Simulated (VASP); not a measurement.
A calculation with VASP 6.6.1 of LaP2Ru2 (native input, structure from a POSCAR):

Contents of INCAR:

```
  PREC = Accurate
  ENCUT = 550
  EDIFF = 1E-7
  ISMEAR = 0
  SIGMA = 0.1
  LREAL = False
  LASPH = True
  NELM = 80
  ALGO = Normal
  ISIF = 2
  LWAVE = False
  LCHARG = False
  GGA = PE
  NBANDS = 34
```

The input KPOINTS:

```
regular mesh
0
Gamma
  9 9 9
```

Contents of POSCAR:

```
LaP2Ru2
1.0
   -2.0127148974      2.0127148974      5.4756243684
    2.0127148974     -2.0127148974      5.4756243684
    2.0127148974      2.0127148974     -5.4756243684
La Ru P
1 2 2
Cartesian
    0.0000000000      0.0000000000      0.0000000000
    2.0127148974      0.0000000000      2.7378121842
    0.0000000000      2.0127148974      2.7378121842
    0.0000000000      0.0000000000      3.8867103175
    0.0000000000      0.0000000000      7.0645384193
```

Potentials or basis: VASP PAW PBE potentials, release 64 (La_GW, Ru_sv_GW, P_GW).

The run is started by

```bash
$ cat potpaw_PBE.64/La_GW/POTCAR potpaw_PBE.64/Ru_sv_GW/POTCAR potpaw_PBE.64/P_GW/POTCAR > POTCAR
$ mpirun -np 1 vasp_std > vasp.out
```

The cell is a database's computed one.

**Question.** Write the same calculation in another form: ASE script, structure typed inline.

**Answer.** As run:

Contents of run.py:

```python
from ase import Atoms
from ase.calculators.vasp import Vasp
from ase.dft.bandgap import bandgap

atoms = Atoms(
    ['La', 'Ru', 'Ru', 'P', 'P'],
    cell=[[-2.0127148974, 2.0127148974, 5.4756243684], [2.0127148974, -2.0127148974, 5.4756243684], [2.0127148974, 2.0127148974, -5.4756243684]],
    scaled_positions=[[0.0, 0.0, 0.0], [0.25, 0.75, 0.5], [0.75, 0.25, 0.5], [0.35491024, 0.35491024, 0.0], [0.64508976, 0.64508976, 0.0]],
    pbc=True,
)
calc = Vasp(
    directory='calc',
    xc='pbe',
    pp='PBE',
    setups='gw',
    prec='Accurate',
    encut=550,
    ediff=1e-06,
    ismear=0,
    sigma=0.1,
    lreal=False,
    lasph=True,
    nelm=100,
    algo='Normal',
    isif=2,
    lwave=False,
    lcharg=True,
    lelf=True,
    lvhar=True,
    kpts=[9, 9, 9],
    gamma=True,
    nbands=34,
)
atoms.calc = calc

print('energy (eV):', atoms.get_potential_energy())
print('free energy (eV):', atoms.get_potential_energy(force_consistent=True))
print('forces (eV/A):')
print(atoms.get_forces())
print('stress (eV/A^3, Voigt):', atoms.get_stress())
print('Fermi level (eV):', calc.get_fermi_level())
gap, top, bottom = bandgap(calc)
print('band gap (eV):', gap, 'from (spin, k, band)', top, 'to', bottom)
```

Potentials or basis: VASP PAW PBE potentials, release 64 (La_GW, Ru_sv_GW, P_GW).

Run with:

```sh
$ python run.py
```

Both were run:

|  | native input, structure from a POSCAR | ASE script, structure typed inline |
| --- | --- | --- |
| Pressure | 1.6 GPa | 1.6 GPa |
| Largest force | 0.417 eV/Å | 0.417 eV/Å |
| Band gap on the k mesh | none (metal or under the smearing width) | none (metal or under the smearing width) |

Keys that steer only the numerical path or the files written may differ.

Two timed runs behind this (PBE single point; inputs of 5 atoms) took 13 min of wall time each, on one MPI rank of Intel Xeon Platinum 8559C (Emerald Rapids). The hosts were shared with other jobs, which can slow a run.
